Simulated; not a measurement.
Structure: Cs2HgF4 (I4/mmm) from a database of computed structures, at its r2SCAN minimum. The symmetry is I4/mmm (No. 139, tetragonal); a = 4.644 Å, c = 14.509 Å in the conventional setting, 22.35 Å³ an atom. Cs is surrounded by 9 F at 2.93–3.29 Å; Hg is surrounded by 6 F at 2.24–2.32 Å; F is surrounded by 1 Hg at 2.24 Å and 5 Cs at 2.93–3.29 Å; F is surrounded by 2 Hg at 2.32 Å and 4 Cs at 3.12 Å.

```xyz
7
Lattice="-2.3218 2.3218 7.2545 2.3218 -2.3218 7.2545 2.3218 2.3218 -7.2545" Properties=species:S:1:pos:R:3 pbc="T T T"
Cs    0.0000    0.0000    5.1763
Cs    0.0000    0.0000    9.3326
Hg    0.0000    0.0000    0.0000
F     0.0000    0.0000    2.2425
F     0.0000    0.0000   12.2665
F     2.3218    0.0000    0.0000
F     0.0000    2.3218    0.0000
```

The questions ask for values computed with an electronic-structure code on this geometry. Calculated for a static, non-magnetic cell.

Given (8×8×8 mesh): With PBE the valence top lies at P and the conduction bottom at Γ, 2.06 eV higher; the smallest vertical gap, at S₀–Γ (0.60 of the way from S₀), is 3.48 eV.

(1) Estimate the gap with PBE+SOC on 8×8×8.

(2) What does r2SCAN give for the gap (8×8×8 mesh)?

(3) What does HSE06 give for the gap (4×4×4 mesh)?

(4) What does PBE0 give for the gap (4×4×4 mesh)?

(5) What do these levels agree on?

Results:

(1) PBE+SOC gives an indirect gap of 1.95 eV, from X to Γ; the least direct gap is 3.37 eV at S₀–Γ (0.60 of the way from S₀). The gap differs by -0.11 eV from PBE's.

(2) r2SCAN gives an indirect gap of 2.59 eV, from X to Γ; the least direct gap is 3.98 eV at S₀–Γ (0.60 of the way from S₀). The gap differs by +0.53 eV from PBE's.

(3) HSE06 gives an indirect gap of 3.79 eV, from P to Γ; the least direct gap is 5.27 eV at S₀–Γ (0.60 of the way from S₀). The gap differs by +1.73 eV from PBE's.

(4) With PBE0 the valence top lies at P and the conduction bottom at Γ, 4.54 eV higher; the smallest vertical gap, at S₀–Γ (0.60 of the way from S₀), is 6.04 eV. The gap differs by +2.48 eV from PBE's.

(5) r2SCAN covers 31 % of the step from PBE to HSE06, while HSE06 needs about 11 times r2SCAN's rough cost (on a coarser mesh). Spin-orbit coupling moves PBE's least or direct gap by up to 0.110 eV, so it has to be included where a tenth of an eV counts. Among these functionals the gap stays indirect.

Only the levels marked +SOC include spin-orbit coupling.

Run times: 7 timed runs behind this (inputs of 7 atoms) needed 11 s to 2.9 min of wall time each (median 68 s), on 4 threads of Arm Neoverse V1. Of these: PBE band structure, 11 s; r2SCAN single point, 16 s; PBE relaxation, 58 s; r2SCAN relaxation, 80 s; PBE0 single point, 2.9 min; HSE06 single point, 2.9 min. Launch command: `dft run input.yaml --threads 4 --pin off --max-ram 5529MiB --backend cpu --events-out ev --progress --plain --runs-dir out`. This isn't a like-for-like benchmark. The hosts were shared, so the times are rough. The program was a development build.
